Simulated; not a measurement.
Mn₃AgN at several levels of theory

One geometry, relaxed with PBE, and single points on it; plane waves with PAW potentials, scalar-relativistic unless the row names spin-orbit coupling. Meshes are on the primitive cell of 5 atoms. Gaps are the least over mesh and band path; pressure is positive in compression. Smearing is Gaussian, 0.10 eV.

```xyz
5
Lattice="3.9938 0.0000 0.0000 0.0000 3.9938 0.0000 0.0000 0.0000 3.9938" Properties=species:S:1:pos:R:3 pbc="T T T"
Mn    0.0000    1.9969    1.9969
Mn    1.9969    0.0000    1.9969
Mn    1.9969    1.9969    0.0000
Ag    0.0000    0.0000    0.0000
N     1.9969    1.9969    1.9969
```

```
level cutoff (eV) k mesh gap (eV) pressure (GPa) largest moment (μB) rough cost with bands (core-min)
  PBE          420  10×10×10         0             0.0                 2.89                               1.3
```

Task: What do r2SCAN, LDA give on the same cell?

Result:
```json
{"level": "r2SCAN", "cutoff (eV)": "500", "k mesh": "10×10×10", "gap (eV)": "0", "pressure (GPa)": "3.3", "largest moment (μB)": "3.24", "rough cost with bands (core-min)": "2.4"}
{"level": "LDA", "cutoff (eV)": "420", "k mesh": "10×10×10", "gap (eV)": "0", "pressure (GPa)": "-16.6", "largest moment (μB)": "2.68", "rough cost with bands (core-min)": "1.4"}
```

The state reached may not be the lowest one. The run saw a state lower than the one given here. Moments started parallel, and an antiferromagnetic order may lie lower.

Hardware for the timed runs behind this: one thread of Arm Neoverse V2. The hosts were shared, and the program was a development build.
